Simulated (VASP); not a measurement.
The system is Te2Pd.

```
CELL_PARAMETERS angstrom
4.03650 0.00000 0.00000
-2.01825 3.49571 0.00000
0.00000 0.00000 5.12620
ATOMIC_POSITIONS crystal
Te 0.33333 0.66667 0.25000
Te 0.66667 0.33333 0.75000
Pd 0.00000 0.00000 0.00000
```

```yaml
Program: VASP 6.6.1
Task: relaxation of cell and atoms
Functional: PBEsol
Dispersion: D3(BJ)
Potentials_or_basis: VASP PAW PBE potentials, release 64 (Te, Pd)
Cutoff: 600 eV
k_mesh: 9 × 9 × 6
Occupations: gaussian, width 0.02 eV
Spin: no spin polarisation
```

At the start: pressure -1.1 GPa; volume 24.11 Å³/atom.

Question: How do energy, volume and symmetry change on relaxing?

Answer: Over 16 steps the energy falls by 37.2 meV/atom and the volume is 22.75 Å³/atom (-5.7 %); space group P-3m1 (No. 164, to 0.05 Å).

The path:
| step | energy change (eV) | largest force (eV/Å) | pressure (GPa) | volume (Å³) |
| --- | --- | --- | --- | --- |
| 1 | 0.0000 | 0.7570 | -1.06 | 72.33 |
| 2 | -0.0598 | 0.6005 | -0.42 | 70.67 |
| 3 | -0.1037 | 0.2103 | 1.30 | 68.07 |
| 4 | -0.1042 | 0.2006 | 1.46 | 67.83 |
| 5 | -0.0934 | 0.2783 | -2.70 | 69.87 |
| 6 | -0.1104 | 0.0078 | -0.17 | 68.57 |
| 7 | -0.1104 | 0.0037 | -0.14 | 68.56 |
| 8 | -0.1110 | 0.0042 | -0.06 | 68.43 |
| 9 | -0.1114 | 0.0108 | 0.05 | 68.27 |
| 10 | -0.1114 | 0.0179 | 0.11 | 68.20 |
| 11 | -0.1113 | 0.0147 | -0.26 | 68.38 |
| 12 | -0.1114 | 0.0084 | -0.01 | 68.26 |
| 13 | -0.1114 | 0.0081 | -0.01 | 68.26 |
| 14 | -0.1114 | 0.0057 | -0.03 | 68.27 |
| 15 | -0.1114 | 0.0077 | -0.03 | 68.26 |
| 16 | -0.1115 | 0.0028 | -0.01 | 68.24 |

Final structure:
```cif
data_structure
_symmetry_space_group_name_H-M 'P 1'
_symmetry_Int_Tables_number 1
_cell_length_a 4.0077
_cell_length_b 4.0077
_cell_length_c 4.9061
_cell_angle_alpha 90.000
_cell_angle_beta 90.000
_cell_angle_gamma 120.000
_cell_volume 68.24
loop_
_atom_site_label
_atom_site_type_symbol
_atom_site_fract_x
_atom_site_fract_y
_atom_site_fract_z
_atom_site_occupancy
Te1 Te 0.33333 0.66667 0.27283 1
Te2 Te 0.66667 0.33333 0.72717 1
Pd1 Pd 0.00000 0.00000 0.00000 1
```

Caveat: the PAW data sets were made with another functional, which shifts forces and pressure a little; pairwise dispersion overbinds metals, which lowers pressure and volume.

The PBEsol+D3(BJ) cell relaxation behind this (3 atoms in its input) took 4 min (wall time) on one MPI rank of Intel Xeon 6975P-C (Granite Rapids). Launch command: `mpirun -np 1 vasp_std > vasp.out`. The host was shared with other jobs, which can slow a run.
